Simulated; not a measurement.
# Sb: the effect of functional

The system is Sb.

```
Sb
1.0
    -1.88373    1.88373    1.88373
     1.88373   -1.88373    1.88373
     1.88373    1.88373   -1.88373
Sb
1
Direct
  0.00000 0.00000 0.00000
```

This isn't the form of Sb at room conditions, which is rhombohedral.

The cell isn't the ideal one: volume scaled by 1.02.

Alike in all runs:

* Program: an electronic-structure code
* Task: single point
* Potentials or basis: all-electron LAPW, scalar-relativistic
* Cutoff: 169 eV (chosen from the basis error)
* Basis error allowed: 0.001 eV/atom
* k mesh: 10 × 10 × 10
* Occupations: fermi-dirac, width 0.05 eV
* Spin: no spin polarisation

```tsv
functional	pressure (GPa)
LDA	?
PBEsol	-1.3
r2SCAN	1.1
```

Q: What does the run with functional LDA give?

A: Pressure -2.4 GPa.

Wall times: PBEsol single point, 1.2 s; LDA single point, 1.2 s; r2SCAN single point, 1.8 s. They ran on one thread of AMD EPYC 9R45 (Zen 5). This isn't a like-for-like benchmark. The hosts were shared with other jobs. The program was a development build.
